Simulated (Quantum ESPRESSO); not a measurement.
Crystal: CdO (Monteponite).

```
CELL_PARAMETERS angstrom
0.00000 2.34950 2.34950
2.34950 0.00000 2.34950
2.34950 2.34950 0.00000
ATOMIC_POSITIONS crystal
Cd 0.00000 0.00000 0.00000
O 0.50000 0.50000 0.50000
```

Base run:

* Program: Quantum ESPRESSO 7.5
* Functional: HLE16
* Potentials or basis: PseudoDojo 0.4.1 SR PBE standard
* Cutoff: 1388 eV
* Density cutoff: 5551 eV
* k mesh: 10 × 10 × 10
* Occupations: fermi-dirac, width 0.05 eV
* Spin: no spin polarisation

Its results: band gap on the k mesh 1.08 eV, indirect (least direct gap 1.98 eV).

Q: The run is repeated on the same cell with these changes: functional from HLE16 to rPW86PBE; dispersion from none to rVV10. What comes out?

A: Band gap on the k mesh none (metal or under the smearing width).

Several settings changed at once, so the effect can't be laid on one alone.

Caveats: the potentials were made for a functional far from this one (some runs); this crystal is a semiconductor, whose small gap the functional closes, so the metal is an error of the method (some runs).

Time and hardware: of two timed runs behind this (inputs of 2 atoms), the shorter took 1.7 min of wall time and the longer 1.8 min, on one thread of Arm Neoverse V1. For example: HLE16 band structure, 1.7 min. The hosts were shared with other jobs, which can slow a run.
